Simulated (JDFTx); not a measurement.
# HgS (F-43m) in JDFTx: equation of state

Aim: energy against volume of HgS in PBEsol, for its equilibrium volume and stiffness.

Everything below comes from runs of JDFTx 1.7.0 (patched build). Logs are shortened: lines on timing, memory, paths and dates and some standing lists are left out, and cuts for length are marked. The log counts tension as positive stress, the text compression.

## Step 1: Starting point

Symmetry: F-43m, No. 216, cubic system. Conventional cell: a = 5.852 Å, b = 5.852 Å, c = 5.852 Å, α = 90.00°, β = 90.00°, γ = 90.00°. Hg (site symmetry -43m) has 4 S at 2.53 Å as nearest neighbours. S (site symmetry -43m) has 4 Hg at 2.53 Å as nearest neighbours.

Measurements of this composition are mostly on another form, of space group No. 152.

## Step 2: Equation of state, PBEsol, 23.54 Å³/atom (volume scaled by 0.94)

HgS.in reads:

```
lattice \
    0.0000000000     5.4161856504     5.4161856504 \
    5.4161856504     0.0000000000     5.4161856504 \
    5.4161856504     5.4161856504     0.0000000000
coords-type Lattice
ion Hg     0.0000000000     0.0000000000     0.0000000000 1
ion S      0.7500000000     0.7500000000     0.7500000000 1

ion-species pseudo/Hg.upf
ion-species pseudo/S.upf
elec-cutoff 33 264
elec-ex-corr gga-PBEsol
kpoint-folding 8 8 8
elec-smearing Fermi 0.0018374661
elec-n-bands 19
electronic-SCF nIterations 100 energyDiffThreshold 1e-09
electronic-minimize nIterations 30 energyDiffThreshold 1e-7
forces-output-coords Cartesian

dump-name run.$VAR
dump End Ecomponents EigStats BandEigs Kpoints Forces Stress ElecDensity Dtot KEdensity
```

Potentials or basis: PseudoDojo-SR-PBEsol-0.4.1-standard with smoothed tails.

The run is started by

```console
> jdftx -c 1 -i HgS.in -o HgS.out
```

Output:

```text
*************** JDFTx 1.7.0 (patched build) ***************

Input parsed successfully to the following command list (including defaults):
[... the input with its defaults ...]

---------- Setting up symmetries ----------

Found 48 point-group symmetries of the bravais lattice
Found 24 space-group symmetries with basis
Applied RMS atom displacement 0 bohrs to make symmetries exact.

---------- Initializing the Grid ----------
R =
[            0      5.41619      5.41619  ]
[      5.41619            0      5.41619  ]
[      5.41619      5.41619            0  ]
unit cell volume = 317.768
G =
[  -0.580038   0.580038   0.580038  ]
[   0.580038  -0.580038   0.580038  ]
[   0.580038   0.580038  -0.580038  ]
Minimum fftbox size, Smin = [  60  60  60  ]
Chosen fftbox size, S = [  60  60  60  ]

---------- Initializing tighter grid for wavefunction operations ----------
R =
[            0      5.41619      5.41619  ]
[      5.41619            0      5.41619  ]
[      5.41619      5.41619            0  ]
unit cell volume = 317.768
G =
[  -0.580038   0.580038   0.580038  ]
[   0.580038  -0.580038   0.580038  ]
[   0.580038   0.580038  -0.580038  ]
Minimum fftbox size, Smin = [  40  40  40  ]
Chosen fftbox size, S = [  40  40  40  ]

---------- Exchange Correlation functional ----------
Initalized PBEsol GGA exchange.
Initalized PBEsol GGA correlation.

---------- Setting up pseudopotentials ----------
Width of ionic core gaussian charges (only for fluid interactions / plotting) set to 0

Reading pseudopotential file 'pseudo/Hg.upf':
  'Hg' pseudopotential, 'PBESOL' functional
  Generated using ONCVPSP code by D. R. Hamann
  20 valence electrons, 4 orbitals, 7 projectors, 1001 radial grid points, with lMax = 3
    5S    l: 0   occupation:  2.0   eigenvalue: -4.345523
    5P    l: 1   occupation:  6.0   eigenvalue: -2.445050
    5D    l: 2   occupation: 10.0   eigenvalue: -0.363070
    6S    l: 0   occupation:  2.0   eigenvalue: -0.252345
  Core radius for overlap checks: 1.57 bohrs.

Reading pseudopotential file 'pseudo/S.upf':
  'S' pseudopotential, 'PBESOL' functional
  Generated using ONCVPSP code by D. R. Hamann
  6 valence electrons, 2 orbitals, 6 projectors, 1001 radial grid points, with lMax = 2
    3S    l: 0   occupation:  2.0   eigenvalue: -0.631879
    3P    l: 1   occupation:  4.0   eigenvalue: -0.256451
  Core radius for overlap checks: 1.58 bohrs.

Initialized 2 species with 2 total atoms.

Folded 1 k-points by 8x8x8 to 512 k-points.

---------- Setting up k-points, bands, fillings ----------
Adding inversion symmetry to k-mesh for non-inversion-symmetric unit cell.
Reduced to 29 k-points under symmetry.
Computing the number of bands and number of electrons
Calculating initial fillings.
nElectrons:  26.000000   nBands: 19   nStates: 29

----- Setting up reduced wavefunction bases (one per k-point) -----
average nbasis = 2876.338 , ideal nbasis = 2877.236

---------- Setting up ewald sum ----------
Optimum gaussian width for ewald sums = 2.459938 bohr.
Real space sum over 1331 unit cells with max indices [  5  5  5  ]
Reciprocal space sum over 2197 terms with max indices [  6  6  6  ]

---------- Allocating electronic variables ----------
Initializing wave functions:  linear combination of atomic orbitals
Note: number of bands (19) exceeds available atomic orbitals (14)
Hg pseudo-atom occupations:   s ( 2 2 )  p ( 6 )  d ( 10 )
S pseudo-atom occupations:   s ( 2 )  p ( 4 )
	FillingsUpdate:  mu: +0.406586449  nElectrons: 26.000000
LCAOMinimize: Iter:   0  F: -166.3018310771315384  |grad|_K:  3.019e-03  alpha:  1.000e+00
	FillingsUpdate:  mu: +0.371456809  nElectrons: 26.000000
LCAOMinimize: Iter:   1  F: -166.3284690234047787  |grad|_K:  6.423e-05  alpha:  5.569e-01  linmin:  7.204e-02  cgtest: -2.232e-01
	FillingsUpdate:  mu: +0.370990806  nElectrons: 26.000000
LCAOMinimize: Iter:   2  F: -166.3284857536102095  |grad|_K:  1.646e-05  alpha:  8.183e-01  linmin:  3.150e-03  cgtest:  2.054e-01
	FillingsUpdate:  mu: +0.371189120  nElectrons: 26.000000
LCAOMinimize: Iter:   3  F: -166.3284865889338562  |grad|_K:  2.517e-06  alpha:  5.895e-01  linmin: -4.518e-05  cgtest:  7.318e-03
	FillingsUpdate:  mu: +0.371197345  nElectrons: 26.000000
LCAOMinimize: Iter:   4  F: -166.3284866165229516  |grad|_K:  2.622e-07  alpha:  8.318e-01  linmin: -6.507e-04  cgtest: -1.923e-04
LCAOMinimize: Converged (|Delta F|<1.000000e-06 for 2 iters).

-------- Electronic minimization -----------
Will mix electronic density at each iteration.
	FillingsUpdate:  mu: +0.371197345  nElectrons: 26.000000
	FillingsUpdate:  mu: +0.364325737  nElectrons: 26.000000
SCF: Cycle:  0   F: -166.409197105946248   dF: -8.071e-02   |Residual|: 1.029e-01   |deigs|: 1.185e-01
	FillingsUpdate:  mu: +0.348007724  nElectrons: 26.000000
SCF: Cycle:  1   F: -166.423335766078026   dF: -1.414e-02   |Residual|: 3.640e-02   |deigs|: 1.197e-02
	FillingsUpdate:  mu: +0.342388449  nElectrons: 26.000000
SCF: Cycle:  2   F: -166.424195465997713   dF: -8.597e-04   |Residual|: 9.499e-03   |deigs|: 3.479e-03
	FillingsUpdate:  mu: +0.342838232  nElectrons: 26.000000
SCF: Cycle:  3   F: -166.424214198174809   dF: -1.873e-05   |Residual|: 3.123e-03   |deigs|: 9.769e-04
	FillingsUpdate:  mu: +0.343175140  nElectrons: 26.000000
SCF: Cycle:  4   F: -166.424217016143302   dF: -2.818e-06   |Residual|: 5.290e-04   |deigs|: 4.885e-04
	FillingsUpdate:  mu: +0.343220903  nElectrons: 26.000000
SCF: Cycle:  5   F: -166.424217510006770   dF: -4.939e-07   |Residual|: 2.372e-04   |deigs|: 1.795e-04
	FillingsUpdate:  mu: +0.343250228  nElectrons: 26.000000
SCF: Cycle:  6   F: -166.424217670283241   dF: -1.603e-07   |Residual|: 6.265e-05   |deigs|: 1.144e-04
	FillingsUpdate:  mu: +0.343245868  nElectrons: 26.000000
SCF: Cycle:  7   F: -166.424217726225038   dF: -5.594e-08   |Residual|: 3.295e-05   |deigs|: 2.091e-04
	FillingsUpdate:  mu: +0.343248126  nElectrons: 26.000000
SCF: Cycle:  8   F: -166.424217747816556   dF: -2.159e-08   |Residual|: 1.551e-05   |deigs|: 1.078e-04
	FillingsUpdate:  mu: +0.343249148  nElectrons: 26.000000
SCF: Cycle:  9   F: -166.424217754954128   dF: -7.138e-09   |Residual|: 1.385e-05   |deigs|: 7.586e-05
	FillingsUpdate:  mu: +0.343248853  nElectrons: 26.000000
SCF: Cycle: 10   F: -166.424217757983968   dF: -3.030e-09   |Residual|: 2.576e-05   |deigs|: 1.583e-04
	FillingsUpdate:  mu: +0.343251170  nElectrons: 26.000000
SCF: Cycle: 11   F: -166.424217759537953   dF: -1.554e-09   |Residual|: 2.513e-06   |deigs|: 7.279e-05
	FillingsUpdate:  mu: +0.343250839  nElectrons: 26.000000
SCF: Cycle: 12   F: -166.424217760046020   dF: -5.081e-10   |Residual|: 4.019e-06   |deigs|: 4.529e-05
	FillingsUpdate:  mu: +0.343250950  nElectrons: 26.000000
SCF: Cycle: 13   F: -166.424217760351667   dF: -3.056e-10   |Residual|: 2.945e-06   |deigs|: 1.170e-04
SCF: Converged (|Delta E|<1.000000e-09 for 2 iters).

Setting wave functions to eigenvectors of Hamiltonian

# Stress tensor in Cartesian coordinates [Eh/a0^3]:
[ -0.000179816            0            0  ]
[            0 -0.000179816            0  ]
[            0            0 -0.000179816  ]

# Ionic positions in lattice coordinates:
ion Hg   0.000000000000000   0.000000000000000   0.000000000000000 1
ion S   0.750000000000000   0.750000000000000   0.750000000000000 1

# Forces in Cartesian coordinates:
force Hg  -0.000000000000000  -0.000000000000000   0.000000000000000 1
force S  -0.000000000000000  -0.000000000000000   0.000000000000000 1

# Energy components:
   Eewald =     -101.1534979861009163
       EH =       51.5657445593001427
     Eloc =     -156.4588468810015627
      Enl =        7.5030974716733603
      Exc =      -30.6161270695152048
 Exc_core =       11.1563099061804589
       KE =       51.5791229735551795
-------------------------------------
     Etot =     -166.4241970259085690
       TS =        0.0000207344431105
-------------------------------------
        F =     -166.4242177603516666

IonicMinimize: Iter:   0  F: -166.424217760351667  |grad|_K:  9.902e-36
IonicMinimize: Converged (|grad|_K<1.000000e-04).

#--- Lowdin population analysis ---
# oxidation-state Hg +1.146
# oxidation-state S -0.910

Dumping 'run.eigStats' ...
	eMin: -3.875838 at state 0 ( [ +0.000000 +0.000000 +0.000000 ] spin 0 )
	HOMO: +0.341388 at state 0 ( [ +0.000000 +0.000000 +0.000000 ] spin 0 )
	mu  : +0.343251
	LUMO: +0.369769 at state 1 ( [ +0.000000 +0.000000 +0.125000 ] spin 0 )
	eMax: +0.804150 at state 28 ( [ +0.250000 +0.500000 -0.250000 ] spin 0 )
	HOMO-LUMO gap: +0.028380
	Optical gap  : +0.034768 at state 1 ( [ +0.000000 +0.000000 +0.125000 ] spin 0 )
Done!
[note: the HOMO, LUMO and gaps printed at the end count levels as full or empty at half filling, so they show a gap where a level is partly filled]
[note: the Lowdin charges miss the electrons that lie outside the files' atomic orbitals]
```

Run time: 65 s. Hardware: 1 thread of AMD EPYC 7R43 (Zen 3), shared host; peak memory 0.13 GiB.

Results:

```
Free energy            : -4528.6337 eV
Pressure               : 5.3 GPa
Band gap on the k mesh : none (metal or under the smearing width)
```

## Step 3: Equation of state, PBEsol, 24.05 Å³/atom (volume scaled by 0.96)

Edit HgS.in of step 2 so:

```diff
@@ -1,5 +1,5 @@
 lattice \
-    0.0000000000     5.4161856504     5.4161856504 \
-    5.4161856504     0.0000000000     5.4161856504 \
-    5.4161856504     5.4161856504     0.0000000000
+    0.0000000000     5.4543290596     5.4543290596 \
+    5.4543290596     0.0000000000     5.4543290596 \
+    5.4543290596     5.4543290596     0.0000000000
 coords-type Lattice
```

Potentials or basis: PseudoDojo-SR-PBEsol-0.4.1-standard with smoothed tails.

The run is started by

```console
> jdftx -c 1 -i HgS.in -o HgS.out
```

Wall time 66 s (1 thread of AMD EPYC 7R43 (Zen 3), shared host); peak memory 0.14 GiB.

It converged, with:

* Free energy: -4528.6614 eV
* Pressure: 3.6 GPa
* Band gap on the k mesh: none (metal or under the smearing width)

## Step 4: Equation of state, PBEsol, 24.55 Å³/atom (volume scaled by 0.98)

Edit HgS.in of step 3 so:

```diff
@@ -1,5 +1,5 @@
 lattice \
-    0.0000000000     5.4543290596     5.4543290596 \
-    5.4543290596     0.0000000000     5.4543290596 \
-    5.4543290596     5.4543290596     0.0000000000
+    0.0000000000     5.4919463107     5.4919463107 \
+    5.4919463107     0.0000000000     5.4919463107 \
+    5.4919463107     5.4919463107     0.0000000000
 coords-type Lattice
```

The run is started by

```console
> jdftx -c 1 -i HgS.in -o HgS.out
```

It took 1.9 min on 1 thread of AMD EPYC 7R43 (Zen 3), shared host; peak memory 0.13 GiB.

It converged, with:

| Quantity | Value |
| --- | --- |
| Free energy | -4528.6790 eV |
| Pressure | 2.1 GPa |
| Band gap on the k mesh | none (metal or under the smearing width) |

## Step 5: Equation of state, PBEsol, 25.05 Å³/atom

Edit HgS.in of step 4 so:

```diff
@@ -1,5 +1,5 @@
 lattice \
-    0.0000000000     5.4919463107     5.4919463107 \
-    5.4919463107     0.0000000000     5.4919463107 \
-    5.4919463107     5.4919463107     0.0000000000
+    0.0000000000     5.5290551817     5.5290551817 \
+    5.5290551817     0.0000000000     5.5290551817 \
+    5.5290551817     5.5290551817     0.0000000000
 coords-type Lattice
```

The run is started by

```console
> jdftx -c 1 -i HgS.in -o HgS.out
```

It took 1.7 min on 1 thread of AMD EPYC 7R43 (Zen 3), shared host; peak memory 0.14 GiB.

It converged, with:

```yaml
Free_energy: -4528.6876 eV
Pressure: 0.7 GPa
Band_gap_on_the_k_mesh: none (metal or under the smearing width)
```

## Step 6: Equation of state, PBEsol, 25.55 Å³/atom (volume scaled by 1.02)

Edit HgS.in of step 5 so:

```diff
@@ -1,5 +1,5 @@
 lattice \
-    0.0000000000     5.5290551817     5.5290551817 \
-    5.5290551817     0.0000000000     5.5290551817 \
-    5.5290551817     5.5290551817     0.0000000000
+    0.0000000000     5.5656725084     5.5656725084 \
+    5.5656725084     0.0000000000     5.5656725084 \
+    5.5656725084     5.5656725084     0.0000000000
 coords-type Lattice
```

Potentials or basis: PseudoDojo-SR-PBEsol-0.4.1-standard with smoothed tails.

The run is started by

```console
> jdftx -c 1 -i HgS.in -o HgS.out
```

Output:

```text
*************** JDFTx 1.7.0 (patched build) ***************

Input parsed successfully to the following command list (including defaults):
[... the input with its defaults ...]

---------- Setting up symmetries ----------

Found 48 point-group symmetries of the bravais lattice
Found 24 space-group symmetries with basis
Applied RMS atom displacement 0 bohrs to make symmetries exact.

---------- Initializing the Grid ----------
R =
[            0      5.56567      5.56567  ]
[      5.56567            0      5.56567  ]
[      5.56567      5.56567            0  ]
unit cell volume = 344.812
G =
[  -0.564459   0.564459   0.564459  ]
[   0.564459  -0.564459   0.564459  ]
[   0.564459   0.564459  -0.564459  ]
Minimum fftbox size, Smin = [  60  60  60  ]
Chosen fftbox size, S = [  60  60  60  ]

---------- Initializing tighter grid for wavefunction operations ----------
R =
[            0      5.56567      5.56567  ]
[      5.56567            0      5.56567  ]
[      5.56567      5.56567            0  ]
unit cell volume = 344.812
G =
[  -0.564459   0.564459   0.564459  ]
[   0.564459  -0.564459   0.564459  ]
[   0.564459   0.564459  -0.564459  ]
Minimum fftbox size, Smin = [  44  44  44  ]
Chosen fftbox size, S = [  48  48  48  ]

---------- Exchange Correlation functional ----------
Initalized PBEsol GGA exchange.
Initalized PBEsol GGA correlation.

---------- Setting up pseudopotentials ----------
Width of ionic core gaussian charges (only for fluid interactions / plotting) set to 0
[... 74 lines left out ...]
SCF: Cycle:  8   F: -166.426221756471108   dF: -2.157e-08   |Residual|: 1.435e-05   |deigs|: 1.020e-04
	FillingsUpdate:  mu: +0.292565889  nElectrons: 26.000000
SCF: Cycle:  9   F: -166.426221765282605   dF: -8.811e-09   |Residual|: 1.103e-05   |deigs|: 1.859e-04
	FillingsUpdate:  mu: +0.292566113  nElectrons: 26.000000
SCF: Cycle: 10   F: -166.426221768717426   dF: -3.435e-09   |Residual|: 1.127e-05   |deigs|: 2.254e-04
	FillingsUpdate:  mu: +0.292566194  nElectrons: 26.000000
SCF: Cycle: 11   F: -166.426221769808905   dF: -1.091e-09   |Residual|: 2.515e-05   |deigs|: 8.834e-05
	FillingsUpdate:  mu: +0.292567974  nElectrons: 26.000000
SCF: Cycle: 12   F: -166.426221770553468   dF: -7.446e-10   |Residual|: 9.140e-06   |deigs|: 1.613e-04
	FillingsUpdate:  mu: +0.292566885  nElectrons: 26.000000
SCF: Cycle: 13   F: -166.426221770817477   dF: -2.640e-10   |Residual|: 5.007e-06   |deigs|: 8.513e-05
SCF: Converged (|Delta E|<1.000000e-09 for 2 iters).

Setting wave functions to eigenvectors of Hamiltonian

# Stress tensor in Cartesian coordinates [Eh/a0^3]:
[  1.73308e-05            0            0  ]
[            0  1.73308e-05            0  ]
[            0            0  1.73308e-05  ]

# Ionic positions in lattice coordinates:
ion Hg   0.000000000000000   0.000000000000000   0.000000000000000 1
ion S   0.750000000000000   0.750000000000000   0.750000000000000 1

# Forces in Cartesian coordinates:
force Hg   0.000000000000000   0.000000000000000  -0.000000000000000 1
force S  -0.000000000000000   0.000000000000000   0.000000000000000 1

# Energy components:
   Eewald =      -98.4366441707124977
       EH =       53.3137456351475194
     Eloc =     -160.8725132488592919
      Enl =        7.4888231504895666
      Exc =      -30.5726514660503845
 Exc_core =       11.1563097535579860
       KE =       51.4967316776692812
-------------------------------------
     Etot =     -166.4261986687578201
       TS =        0.0000231020596552
-------------------------------------
        F =     -166.4262217708174774

IonicMinimize: Iter:   0  F: -166.426221770817477  |grad|_K:  1.822e-35
IonicMinimize: Converged (|grad|_K<1.000000e-04).

#--- Lowdin population analysis ---
# oxidation-state Hg +1.107
# oxidation-state S -0.890

Dumping 'run.eigStats' ...
	eMin: -3.914507 at state 0 ( [ +0.000000 +0.000000 +0.000000 ] spin 0 )
	HOMO: +0.290406 at state 0 ( [ +0.000000 +0.000000 +0.000000 ] spin 0 )
	mu  : +0.292567
	LUMO: +0.316873 at state 1 ( [ +0.000000 +0.000000 +0.125000 ] spin 0 )
	eMax: +0.748228 at state 28 ( [ +0.250000 +0.500000 -0.250000 ] spin 0 )
	HOMO-LUMO gap: +0.026467
	Optical gap  : +0.031913 at state 1 ( [ +0.000000 +0.000000 +0.125000 ] spin 0 )
Done!
[note: the HOMO, LUMO and gaps printed at the end count levels as full or empty at half filling, so they show a gap where a level is partly filled]
[note: the Lowdin charges miss the electrons that lie outside the files' atomic orbitals]
```

Run time: 100 s. Hardware: 1 thread of AMD EPYC 7R43 (Zen 3), shared host; peak memory 0.14 GiB.

What came out:

* Free energy: -4528.6882 eV
* Pressure: -0.5 GPa
* Band gap on the k mesh: none (metal or under the smearing width)

## Step 7: Equation of state, PBEsol, 26.05 Å³/atom (volume scaled by 1.04)

Edit HgS.in of step 6 so:

```diff
@@ -1,5 +1,5 @@
 lattice \
-    0.0000000000     5.5656725084     5.5656725084 \
-    5.5656725084     0.0000000000     5.5656725084 \
-    5.5656725084     5.5656725084     0.0000000000
+    0.0000000000     5.6018142517     5.6018142517 \
+    5.6018142517     0.0000000000     5.6018142517 \
+    5.6018142517     5.6018142517     0.0000000000
 coords-type Lattice
```

The run is started by

```console
> jdftx -c 1 -i HgS.in -o HgS.out
```

It took 99 s on 1 thread of AMD EPYC 7R43 (Zen 3), shared host; peak memory 0.14 GiB.

The run converged. Its results:

```yaml
Free_energy: -4528.6817 eV
Pressure: -1.6 GPa
Band_gap_on_the_k_mesh: none (metal or under the smearing width)
```

## Step 8: Equation of state, PBEsol, 26.55 Å³/atom (volume scaled by 1.06)

Edit HgS.in of step 7 so:

```diff
@@ -1,5 +1,5 @@
 lattice \
-    0.0000000000     5.6018142517     5.6018142517 \
-    5.6018142517     0.0000000000     5.6018142517 \
-    5.6018142517     5.6018142517     0.0000000000
+    0.0000000000     5.6374955592     5.6374955592 \
+    5.6374955592     0.0000000000     5.6374955592 \
+    5.6374955592     5.6374955592     0.0000000000
 coords-type Lattice
```

The run is started by

```console
> jdftx -c 1 -i HgS.in -o HgS.out
```

It took 95 s on 1 thread of AMD EPYC 7R43 (Zen 3), shared host; peak memory 0.15 GiB.

It converged, with:

```
Free energy            : -4528.6688 eV
Pressure               : -2.5 GPa
Band gap on the k mesh : none (metal or under the smearing width)
```

## Step 9: Equation of state, PBEsol

Potentials or basis: PseudoDojo-SR-PBEsol-0.4.1-standard with smoothed tails.

This step only gathers the single runs of the series.

What came out:

```yaml
Equilibrium_volume: 25.34 Å³/atom
Bulk_modulus: 60 GPa
Pressure_derivative_of_the_bulk_modulus: 4.9
```

Energy against volume, from the lowest point:
```
volume (Å³/atom)  energy (meV/atom)
          23.544              27.27
          24.045              13.41
          24.546               4.61
          25.047               0.30
          25.548               0.00
          26.049               3.26
          26.550               9.68
```

The run has no spin-orbit coupling, so splittings on Hg are missing. Zero-point motion and thermal expansion aren't in these numbers.
